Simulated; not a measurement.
GaIr: energy less free atoms and pressure against volume scale

Results calculated with an electronic-structure code, not measured. Periodic Kohn-Sham DFT of a crystal at fixed atoms, scaled to volume_scale times the given cell; pressure positive in compression, energy less spherical unpolarised free atoms, largest_vzz the field gradient of largest size among the nuclei.

The cell before it is scaled or strained (space group Pm-3m, No. 221):
```
CELL_PARAMETERS angstrom
3.00400 0.00000 0.00000
0.00000 3.00400 0.00000
0.00000 0.00000 3.00400
ATOMIC_POSITIONS crystal
Ga 0.00000 0.00000 0.00000
Ir 0.50000 0.50000 0.50000
```

Settings of every row: method all-electron LAPW; functional PBE; relativity scalar; k mesh 12x12x12; filling fermi-dirac; smearing width 0.05 eV; basis error target 0.25 meV/atom; nucleus gaussian.

Atom start moment: 0 on all atoms.

Limits: no spin-orbit coupling on heavy atoms.

| row | volume scale | V (Å³/atom) | energy less free atoms (eV/atom) | pressure (GPa) |
| --- | --- | --- | --- | --- |
| 1 | 0.9405 | 12.748 | -6.2934 | 32.651 |
| 2 | 0.97 | 13.147 | -6.3613 | 22.052 |
| 3 | 1 | 13.554 | ? | ? |
| 4 | 1.03 | 13.961 | -6.4282 | 5.265 |
| 5 | 1.06 | 14.367 | -6.4331 | -1.223 |

Question: what energy less free atoms and pressure should row 3 give?

Worked fit of energy less free atoms. Take u = (V_r/V)^(2/3) − 1 with V_r = 13.554 Å³ an atom, which is twice the finite (Eulerian) strain; such expansions in the strain, on which the Birch-Murnaghan equation of state is built, carry the rest volume and the bulk modulus. The shown rows have u = 0.04172, 0.02053, -0.01953, -0.03809. Least squares give energy less free atoms = −6.40545 + 1.658 × u + 24.569 × u² eV/atom; a straight line predicts inner rows, each left out in turn, worse (root mean square 0.023 against 0.00064 eV/atom). The rows lie off it by 0.0001, -0.0002, 0.0003, -0.0001. Its lowest point lies at u = -0.0337, or V = 14.27 Å³ an atom, and the curvature there gives the bulk modulus at fixed shape and fractions, B = (4/9)(1 + u)² E″(u)/V = 229 GPa. The withheld row has u = 0, so the fit gives −6.40545 + 1.658 × (0) + 24.569 × (0)² = -6.4055 eV/atom.

The calculation gave -6.4054 eV/atom. The fit lies 0.0001 eV/atom (0.072 % of the column's range) below it, one unit of the last digit.

Worked fit of pressure. Take u = (V_r/V)^(2/3) − 1 with V_r = 13.554 Å³ an atom, which is twice the finite (Eulerian) strain; such expansions in the strain, on which the Birch-Murnaghan equation of state is built, carry the rest volume and the bulk modulus. The shown rows have u = 0.04172, 0.02053, -0.01953, -0.03809. Least squares give pressure = 12.9408 + 419.436 × u + 1261.77 × u² GPa; a straight line predicts inner rows, each left out in turn, worse (root mean square 1.2 against 0.083 GPa). The rows lie off it by 0.015, -0.032, 0.035, -0.018 (root mean square 0.026 GPa). The pressure vanishes at u = -0.0344, or V = 14.29 Å³ an atom, and there the bulk modulus at fixed shape and fractions is B = −V dP/dV = (2/3)(1 + u) dP/du = 214 GPa. The withheld row has u = 0, so the fit gives 12.9408 + 419.436 × (0) + 1261.77 × (0)² = 12.941 GPa.

The calculation gave 12.949 GPa. The fit lies 0.008 GPa (0.024 % of the column's range) below it; its largest miss of a shown row is 0.035 GPa.

Time and hardware: 5 timed runs behind this (inputs of 2 atoms) took 24 to 37 s of wall time each (median 26 s), on one thread (processor not recorded). Launch command: `dft run input.yaml --threads 1 --pin off --max-ram 2048MiB --backend cpu --events-out ev --progress --plain --runs-dir out`. The program was a development build.
